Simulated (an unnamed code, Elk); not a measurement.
Core-level binding energy of Pt in Ga2Pt

```yaml
crystal:
  lattice:
    - [0.00000, 2.95550, 2.95550]
    - [2.95550, 0.00000, 2.95550]
    - [2.95550, 2.95550, 0.00000]
  atoms:
    - { symbol: Ga, position: [0.25000, 0.25000, 0.25000] }
    - { symbol: Ga, position: [0.75000, 0.75000, 0.75000] }
    - { symbol: Pt, position: [0.00000, 0.00000, 0.00000] }
```

The cell is entry 9009033 of the Crystallography Open Database, unrelaxed.

All numbers are PBE results (scalar-relativistic) from Elk 11.2.3 (with local patches), with a Γ-centred 8×8×8 k mesh, Fermi–Dirac smearing of 0.082 eV, R·Kmax = 7, lmax = 8, sphere radii Ga 2.12, Pt 2.47 bohr, no spin polarisation. Methods: all-electron APW+lo with Dirac cores.

Spin–orbit coupling is left out of the bands (the Dirac cores keep it), which matters for the heavy atoms. Elk's basis wasn't converged run by run.

Part or all of an electron is taken from a core state of atom 3 (Pt) and put into the lowest empty bands, so the cell stays neutral. The hole repeats at 4.2 Å and is shared by both spins, which makes its energy higher than that of a spin-polarised hole, most of all for deep s shells.

PAW puts the pressure of this cell at 6.36 GPa.

| hole | ground-state level below the Fermi level (eV) | ΔE per electron (eV) | level below the new Fermi level (eV) | valence charge drawn into the sphere (e) |
| --- | --- | --- | --- | --- |
| 0.50 in 4f7/2 | 65.80 | 68.74 | 71.82 | 0.490 |
| 1.00 in 4f7/2 | 65.80 | 71.87 | ? | 0.950 |

Question: Fill in "level below the new Fermi level (eV)" for the row "1.00 in 4f7/2".

Answer: 78.34.

Question: Which two entries should agree by Slater's transition-state argument, and do they?

Answer: The level at half a hole and the energy of the whole hole: 71.82 against 71.87 eV, a difference of -0.05 eV. The whole hole costs 6.1 eV more than the depth of the ground-state level.

Question: What does the unnamed code give on PAW files with a hole dataset, in the same cell and mesh (cutoff 420 eV, files made under PBE, valence with spin)?

Answer: 4d 309.77 eV, 3d 2141.44 eV, 2p 12131.74 eV, 4f 72.83 eV. For p, d and f shells these are weighted means of the spin–orbit lines, which lie above the line of higher j. The two programs treat the hole's spin and the core's relativity in different ways, so their absolute values needn't agree.

The d density of states in the atom's sphere (states/eV, from each run's Fermi level), which dipole absorption from the hole's shell reaches:

| E (eV) | ground state | whole hole |
| --- | --- | --- |
| -1.0 | 0.348 | 0.150 |
| -0.5 | 0.355 | 0.114 |
| 0.0 | 0.289 | 0.079 |
| 0.5 | 0.205 | 0.084 |
| 1.0 | 0.125 | 0.110 |
| 1.5 | 0.081 | 0.128 |
| 2.0 | 0.115 | 0.179 |
| 2.5 | 0.207 | 0.183 |
| 3.0 | 0.295 | 0.050 |
| 3.5 | 0.226 | 0.045 |
| 4.0 | 0.064 | 0.143 |
| 4.5 | 0.082 | 0.222 |
| 5.0 | 0.219 | 0.165 |
| 5.5 | 0.262 | 0.121 |
| 6.0 | 0.238 | 0.159 |
| 6.5 | 0.213 | 0.109 |
| 7.0 | 0.221 | 0.070 |
| 7.5 | 0.121 | 0.070 |
| 8.0 | 0.092 | 0.081 |
| 8.5 | 0.094 | 0.060 |
| 9.0 | 0.091 | 0.046 |
| 9.5 | 0.059 | 0.055 |

Wall-clock times with 3 atoms in the input: unnamed code (2 runs), 6.2 to 16 s each. They ran on one thread of Intel Xeon Platinum 8488C (Sapphire Rapids). The times give a sense of scale. The hosts were shared with other jobs. The unnamed code was a development build.
